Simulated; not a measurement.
Runs of the program on MgSe. It takes space group Fm-3m (No. 225, cubic). Conventional cell: a = 5.451 Å, b = 5.451 Å, c = 5.451 Å, α = 90.00°, β = 90.00°, γ = 90.00°. Se (site symmetry m-3m) is surrounded by 6 Mg at 2.73 Å. Mg (site symmetry m-3m) is surrounded by 6 Se at 2.73 Å.

| task | level | cutoff (eV) | gap on the mesh (eV) | pressure (GPa) | V0 of scaled cells (Å³/atom) | B0 (GPa) |
| --- | --- | --- | --- | --- | --- | --- |
| band structure | PBEsol | 192 | 1.77 | -0.1 | - | - |
| band structure | LDA | 192 | 1.66 | (c) | - | - |
| band structure | r2SCAN | 192 | 2.50 | 0.8 | - | - |
| equation of state | LDA | - | - | - | 19.60 | (b) |
| equation of state | r2SCAN | - | - | - | (a) | 66 |

Alike in all rows: potentials or basis all-electron LAPW, scalar-relativistic; no spin polarisation; cell as given; k mesh 8 × 8 × 8; smearing fermi-dirac 0.05 eV; basis error allowed 0.001 eV/atom.

Q: Estimate the missing entries.

A: (a) 20.48; (b) 69; (c) -2.1.

A k mesh can miss the band edges, and the runs leave out spin-orbit coupling on Se.

Timing: 5 timed runs behind this (inputs of 2 atoms) took 6.7 to 15 s of wall time each (median 8.4 s), on one thread of AMD EPYC 9R45 (Zen 5) or Arm Neoverse V1. For example: LDA band structure, 6.7 s; r2SCAN equation of state, 15 s. Each time covers all that its run computed. The hosts were shared with other jobs. The program was a development build.
